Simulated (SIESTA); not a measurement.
The system is YN.

```
Y N
1.0
     0.00000    2.64799    2.64799
     2.64799    0.00000    2.64799
     2.64799    2.64799    0.00000
Y N
1 1
Direct
  0.00000 0.00000 0.00000
  0.25000 0.25000 0.25000
```

The cell comes from a database or a generator and needn't be the stable form of this composition.

Base run:

| Property | Result |
| --- | --- |
| Program | SIESTA 5.4.2 |
| Functional | PBEsol |
| Potentials or basis | PseudoDojo 0.4 standard (PBEsol files) |
| Basis | DZP (energy shift 0.003 Ry; two zetas on semicore shells) |
| Grid cutoff | 800 Ry |
| Energy shift | 0.003 Ry |
| k mesh | 9 × 9 × 9 |
| Occupations | fermi-dirac, width 0.05 eV |
| Spin | no spin polarisation |

Its results: band gap on the k mesh 2.14 eV, indirect (least direct gap 2.20 eV); pressure -2.5 GPa.

Problem. The run is repeated on the same cell with these changes: functional from PBEsol to LDA; potentials or basis from PseudoDojo 0.4 standard (PBEsol files) to PseudoDojo 0.4 standard (LDA files). What comes out?

Solution. Band gap on the k mesh 2.17 eV, indirect (least direct gap 2.18 eV); pressure -5.1 GPa.

Caveats: the basis of atomic orbitals isn't converged, which shifts pressures, moduli and gaps; the mesh misses the band edges, which the band path finds closer together (some runs).

Wall-clock times with 2 atoms in the input: LDA band structure, 60 s; PBEsol band structure, 62 s. They ran on one thread of Arm Neoverse V1. Launch command of the longer: `siesta < YN.fdf > YN.out 2>&1`. Each time covers all that its run computed. The hosts were shared with other jobs.
